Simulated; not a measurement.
OH3Br (R3m) from a database of computed structures at its r2SCAN+rVV10 geometry, run at 4 levels of theory. Calculated for a static, non-magnetic cell.

The LDA input:
```yaml
crystal:
  lattice:
    - [3.2155409668, -2.5217953328, 0.1448880325]
    - [3.2155409668, 2.5217953328, 0.1448880325]
    - [-1.4173376019, 0.0, 3.8354469698]
  atoms:
    - { symbol: H, position: [0.3145399558, 0.3145399558, 0.3530748895] }
    - { symbol: H, position: [0.6426907831, 0.3145384164, 0.6812437898] }
    - { symbol: H, position: [0.3145384164, 0.6426907831, 0.6812437898] }
    - { symbol: Br, position: [0.0064089639, 0.0064089639, 0.9893540452] }
    - { symbol: O, position: [0.4632398807, 0.4632398807, 0.5325424857] }
kpoints:
  mp_grid: { grid: [6, 6, 6] }
  band_path:
    path:
      - [0.0, 0.0, 0.0]
      - [0.5, 0.5, -0.5]
      - [0.5000070275, 0.3381437667, -0.6618479789]
      - [0.3381645021, -0.3381488468, -0.4999818179]
      - [9.687e-06, -1.7996e-06, -0.4999895858]
      - [1.81955e-05, -0.4190760184, -0.4190546462]
      - [0.4190857648, -2.5401e-06, -0.5809148984]
      - [0.5000120223, -2.3355e-06, -0.4999890499]
    npoints: 1
hamiltonian:
  xc: lda
scf:
  occupations: { method: fixed }
  n_extra_bands: 5
output:
  forces: true
  stress: true
  eigenvalues: true
```

Main results, then, where recorded, the levels near the gap in eV from the Fermi energy (columns number the bands from 0), one row a point of the path (Γ, T, H₂, H₀, L, S₀, S₂, F):
```
Crystal: 5 atoms, lattice volume = 63.239 Å³
Symmetry: 2 space group operations
Space group: Cm (ITA 8)
```
```
Basis set: ecut = 420 eV, 1239 PW (Γ)
k-points: 68 of 216 (time reversal used)
SCF 1 converged in 7 iterations: F = -3297.515785 eV  dr2 = 8.66e-10
Free energy (F): -3297.515785 eV
Fermi energy:    0.218358 eV
--- Forces (eV/Å), atoms counted from 1 ---
  atom   1  H     -0.40531      0.00000    -0.49060
  atom   2  H     -0.02607    -0.53154      0.34852
  atom   3  H     -0.02607      0.53154      0.34852
  atom   4  Br      0.08778      0.00000    -0.03963
  atom   5  O       0.36967      0.00000    -0.16680
--- Stress (GPa, compression-positive) ---
       -0.161376       0.000000       0.295158
        0.000000       0.490096       0.000000
        0.295158       0.000000       0.358242
  P = ⅓ Tr σ = 0.2290 GPa (2.290 kbar)
```
```tsv
band_4	band_5	band_6	band_7	band_8	band_9	band_10
-4.030	-0.553	-0.552	0.000	4.059	7.719	7.719
-4.344	-1.592	-1.390	-1.390	6.534	8.296	8.296
-4.431	-1.426	-1.254	-0.936	6.702	7.408	8.571
-4.431	-1.426	-1.254	-0.936	6.702	7.408	8.571
-4.153	-2.096	-0.715	-0.202	6.659	8.594	8.843
-4.436	-1.299	-1.090	-0.367	6.088	7.224	8.845
-4.436	-1.299	-1.090	-0.367	6.088	7.224	8.845
-4.466	-1.218	-1.056	-0.372	5.723	7.196	8.829
```

LDA gives a direct gap of 4.06 eV at Γ.

PBE+SOC. Against the first input these blocks differ (the band path and keys that only write files left aside):
```yaml
hamiltonian:
  xc: pbe
scf:
  occupations: { method: fixed }
  n_extra_bands: 10
magnetization:
  noncollinear: true
  spin_orbit: true
```

```
Basis set: ecut = 420 eV, 1239 PW (Γ)
k-points: 68 of 216 (time reversal used)
SCF 1 converged in 8 iterations: F = -3399.992692 eV  dr2 = 7.53e-9
Free energy (F): -3399.992692 eV
Fermi energy:    0.543751 eV
--- Forces (eV/Å), atoms counted from 1 ---
  atom   1  H     -0.28268      0.00000    -0.28602
  atom   2  H     -0.04973    -0.32636      0.22923
  atom   3  H     -0.04973      0.32636      0.22923
  atom   4  Br      0.04292      0.00000    -0.01935
  atom   5  O       0.33921      0.00000    -0.15307
--- Stress (GPa, compression-positive) ---
        2.214650       0.000000       0.227414
        0.000000       2.715973       0.000000
        0.227415       0.000000       2.614700
  P = ⅓ Tr σ = 2.5151 GPa (25.151 kbar)
```
```tsv
band_8	band_9	band_10	band_11	band_12	band_13	band_14	band_15	band_16	band_17	band_18	band_19	band_20	band_21
-4.164	-4.164	-0.833	-0.833	-0.450	-0.450	0.000	0.000	4.346	4.346	7.992	7.992	7.993	7.993
-4.438	-4.438	-1.768	-1.768	-1.394	-1.394	-1.276	-1.276	6.745	6.745	8.465	8.465	8.479	8.479
-4.535	-4.527	-1.665	-1.430	-1.296	-1.187	-0.987	-0.848	6.798	6.819	7.656	7.657	8.678	8.687
-4.535	-4.527	-1.665	-1.430	-1.296	-1.187	-0.987	-0.848	6.798	6.819	7.656	7.657	8.678	8.687
-4.284	-4.284	-2.114	-2.114	-0.788	-0.788	-0.211	-0.211	6.959	6.959	8.744	8.744	9.044	9.044
-4.548	-4.542	-1.492	-1.307	-1.196	-0.993	-0.416	-0.356	6.221	6.250	7.475	7.478	8.879	8.892
-4.548	-4.542	-1.492	-1.307	-1.196	-0.993	-0.416	-0.356	6.221	6.250	7.475	7.478	8.879	8.892
-4.573	-4.573	-1.364	-1.364	-1.025	-1.025	-0.389	-0.389	5.879	5.879	7.458	7.458	8.844	8.844
```

PBE+SOC gives a direct gap of 4.35 eV at Γ. With the atoms held, the mean pressure is +2.52 GPa (compression positive).

**Question.** In the first input these blocks are replaced (the band path and keys that only write files left aside):
```yaml
crystal:
  # lattice and atoms as above
  host: atoms
kpoints:
  mp_grid: { grid: [4, 4, 4] }
hamiltonian:
  xc:
    exchange: pbe
    correlation: pbe
    exx: { coeff: inverse_dielectric }
```
What comes out?

**Answer.**
```
ε∞ on k-mesh 4×4×4 of a primitive cell: xx 2.6206, yy 2.9774, zz 2.9045; 3/Tr ε∞, of that cell with its empty space = 0.3528364765833722
Basis set: ecut = 420 eV, 1239 PW (Γ)
k-points: 24 of 64 (time reversal used)
SCF 1 stopped early in 3 iterations: F = -3399.624230 eV  dr2 = 2.96e-4
SCF 2 stopped early in 6 iterations: F = -3402.200044 eV  dr2 = 2.77e-6
hybrid outer 1: dexx = +1.710e-2 eV, tail = 5.95e-5 eV
SCF 3 converged in 6 iterations: F = -3402.200798 eV  dr2 = 2.73e-10
hybrid outer 2: dexx = +1.581e-6 eV, tail = 4.32e-8 eV, Δε = 1.57e-3 eV, ΔF = 2.16e-3 eV/Å
Free energy (F): -3402.200799 eV
Fermi energy:    -1.281575 eV
--- Forces (eV/Å), atoms counted from 1 ---
  atom   1  H       0.29615      0.00000      0.28842
  atom   2  H       0.05868      0.33339    -0.23770
  atom   3  H       0.05868    -0.33339    -0.23770
  atom   4  Br      0.04924      0.00000    -0.02220
  atom   5  O     -0.46277      0.00000      0.20918
--- Stress (GPa, compression-positive) ---
        0.679779       0.000000      -0.532665
        0.000000      -0.501633       0.000000
       -0.532665       0.000000      -0.259432
  P = ⅓ Tr σ = -0.0271 GPa (-0.271 kbar)
```
```tsv
band_4	band_5	band_6	band_7	band_8	band_9	band_10
-5.282	-0.538	-0.538	0.000	7.216	10.818	10.818
-5.536	-1.740	-1.444	-1.444	9.672	11.616	11.616
-5.624	-1.510	-1.314	-1.023	9.909	10.546	11.905
-5.624	-1.510	-1.314	-1.023	9.909	10.546	11.905
-5.397	-2.196	-0.708	-0.201	9.866	11.991	12.003
-5.640	-1.391	-1.170	-0.378	9.200	10.370	12.227
-5.640	-1.391	-1.170	-0.378	9.199	10.370	12.227
-5.665	-1.352	-1.103	-0.388	8.818	10.326	12.145
```
The DDH-PBE0 gap is direct at Γ: 7.22 eV. The mean stress is close to zero (0.0 GPa). The stress of a hybrid is loosely converged here.

r2SCAN0. Against the first input these blocks differ (the band path and keys that only write files left aside):
```yaml
kpoints:
  mp_grid: { grid: [4, 4, 4] }
hamiltonian:
  xc: r2scan0
```

```
Basis set: ecut = 500 eV, 1619 PW (Γ)
k-points: 24 of 64 (time reversal used)
SCF 1 stopped early in 2 iterations: F = -3410.718432 eV  dr2 = 1.97e-3
SCF 2 stopped early in 7 iterations: F = -3409.826639 eV  dr2 = 2.37e-7
hybrid outer 1: dexx = +3.296e-3 eV, tail = 1.19e-5 eV
SCF 3 converged in 4 iterations: F = -3409.826890 eV  dr2 = 5.37e-10
hybrid outer 2: dexx = +1.973e-7 eV, tail = 5.87e-9 eV, Δε = 5.82e-4 eV, ΔF = 4.96e-3 eV/Å
SCF 4 converged in 2 iterations: F = -3409.826891 eV  dr2 = 4.21e-11
hybrid outer 3: dexx = +9.459e-11 eV, tail = 1.02e-10 eV, Δε = 2.78e-5 eV, ΔF = 1.95e-4 eV/Å
Free energy (F): -3409.826891 eV
Fermi energy:    -1.025720 eV
--- Forces (eV/Å), atoms counted from 1 ---
  atom   1  H       0.30921      0.00000      0.29950
  atom   2  H       0.06218      0.34679    -0.24777
  atom   3  H       0.06218    -0.34679    -0.24777
  atom   4  Br      0.02172      0.00000    -0.00978
  atom   5  O     -0.45527      0.00000      0.20582
--- Stress (GPa, compression-positive) ---
        0.074420       0.000000      -0.456424
        0.000000      -0.938199       0.000000
       -0.456424       0.000000      -0.730439
  P = ⅓ Tr σ = -0.5314 GPa (-5.314 kbar)
```
```tsv
band_4	band_5	band_6	band_7	band_8	band_9	band_10
-5.075	-0.535	-0.534	0.000	6.691	10.330	10.331
-5.331	-1.709	-1.427	-1.427	9.101	11.088	11.088
-5.424	-1.489	-1.294	-1.001	9.369	9.988	11.387
-5.424	-1.489	-1.294	-1.001	9.369	9.988	11.386
-5.192	-2.170	-0.703	-0.198	9.357	11.435	11.548
-5.440	-1.365	-1.149	-0.374	8.656	9.884	11.707
-5.440	-1.365	-1.149	-0.374	8.656	9.884	11.707
-5.466	-1.321	-1.084	-0.383	8.274	9.840	11.638
```

The r2SCAN0 gap is direct at Γ: 6.69 eV. The mean pressure at these positions is -0.5 GPa, compression counted positive. (The program warns that its thresholds are loose for a hybrid's stress.)

Small level splittings and stresses of the hybrids carry the error of their coarser meshes.

Totals of different functionals, or with and without spin-orbit coupling, can't be compared.

Only the levels marked +SOC include spin-orbit coupling.

Cost: 8 timed runs behind this (inputs of 5 atoms) took 2.9 to 63 s of wall time each (median 20 s), on 4 threads of Arm Neoverse V1. Among them: LDA single point, 2.9 s; PBE band structure, 3.2 s; r2SCAN0 single point, 44 s; r2SCAN+rVV10 relaxation, 63 s. Launch command: `dft run input.yaml --threads 4 --pin off --max-ram 5529MiB --backend cpu --events-out ev --progress --plain --runs-dir out`. This isn't a like-for-like benchmark. The machines were shared, and the program was a development build.
